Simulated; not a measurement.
Wanted: the native input for a run.

- Task: phonons
- Functional: r2SCAN-PBE
- Potentials or basis: all-electron LAPW, point nuclei
- Cutoff: 680 eV (chosen from the basis error)
- Basis error allowed: 0.0005 eV/atom
- k mesh: 8 × 8 × 5
- Occupations: fixed
- Spin: no spin polarisation
- Sphere radius (all atoms): 0.938 Å

SnSe2:

```
Sn Se
1.0
     3.81100    0.00000    0.00000
    -1.90550    3.30042    0.00000
     0.00000    0.00000    6.13600
Sn Se
1 2
Cartesian
  0.0000 0.0000 0.0000
  1.9055 1.1001 4.6081
  0.0000 2.2003 1.5279
```

The input as run:

input.yaml

```yaml
crystal:
  lattice: { a: 3.811, b: 3.811, c: 6.136, alpha: 90.0, beta: 90.0, gamma: 120.0000000002 }
  atoms:
    - { symbol: Sn, position: [0.0, 0.0, 0.0] }
    - { symbol: Se, position: [0.6666666667, 0.3333333333, 0.751] }
    - { symbol: Se, position: [0.3333333333, 0.6666666667, 0.249] }
kpoints:
  mp_grid: { grid: [8, 8, 5] }
scf:
  occupations: { method: fixed }
hamiltonian:
  xc: { exchange: r2scan, correlation: pbe }
  pseudopotentials:
    kind: all_electron
    lapw: { basis_error: 0.0005, muffin_tin_radii: { Se: 0.938, Sn: 0.938 } }
    nuclear_model: point
output: {}
phonons:
  method: fd
  supercell: [1, 1, 1]
```

Potentials or basis: all-electron LAPW, point nuclei.

The run is started by

```bash
$ dft run input.yaml --threads 2 --pin off --max-ram 6144MiB --backend cpu --events-out ev --progress --plain --runs-dir out
```

It gave:

The largest force is 0.244 eV/Å. The band gap on the k mesh is 1.39 eV, indirect (least direct gap 1.93 eV) and the highest phonon frequency at Γ, LO-TO splitting left out is 263 cm⁻¹.

Caveat: spin-orbit coupling is left out, which moves the levels of the heavy elements; an odd mesh through Γ misses points on the zone boundary, where band edges often lie.

Run time: 14 min on 2 threads of Arm Neoverse V2, with other jobs on the host, peak memory 1.8 GiB.
